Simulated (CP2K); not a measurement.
LaSb under changes of volume

One of the cells (34.170 Å³/atom); the others are scaled copies at fixed shape and fractional positions:

```
La Sb
1.0
     4.58912    0.00000    0.00000
     2.29456    3.97430    0.00000
     2.29456    1.32477    3.74700
La Sb
1 1
Direct
  0.00000 0.00000 0.00000
  0.50000 0.50000 0.50000
```

```yaml
Program: CP2K 2026.2
Functional: PBEsol
Potentials_or_basis: GTH_POTENTIALS La GTH-PBE-q11; POTENTIAL_UZH Sb GTH-PBE-q5; TZVP-MOLOPT-SR-GTH, TZVP-MOLOPT-PBE-GTH basis
Density_cutoff: 6123 eV
k_mesh: 7 × 7 × 7
Occupations: fermi-dirac, width 0.05 eV
Spin: no spin polarisation
```

```tsv
volume (Å³/atom)	energy over the lowest point (meV/atom)	pressure (GPa)
32.120	28.50	4.3
32.803	?	?
33.487	3.89	1.5
34.170	0.00	0.3
34.853	1.04	-0.8
35.537	6.57	-1.8
36.220	16.15	-2.7
```

Question: What does the run at 32.803 Å³/atom give?

Answer: Energy over the lowest point 13.21 meV/atom; pressure 2.8 GPa.

Worked out: A Birch-Murnaghan fit of order 3 (a polynomial in V^(-2/3)) to the other rows has its minimum at 34.36 Å³/atom with B0 = V·E''(V) = 57 GPa and B' = 3.8. It gives 13.21 meV/atom at 32.803 Å³/atom, against the run's 13.21, and -dE/dV = 2.9 GPa, against 2.8.

Energies are extrapolated to zero smearing.

Caveats: the potentials were made for another functional, which shifts forces and pressure; the basis of atomic orbitals isn't converged, which shifts pressures, moduli and gaps.

Cost: 7 timed runs behind this (PBEsol single point; inputs of 2 atoms) needed 72 s to 2.2 min of wall time each (median 96 s), on one thread of AMD EPYC 7R43 (Zen 3). Launch command: `OMP_NUM_THREADS=1 cp2k.psmp -i lasb_eos.inp -o lasb_eos.out`. The hosts were shared with other jobs.
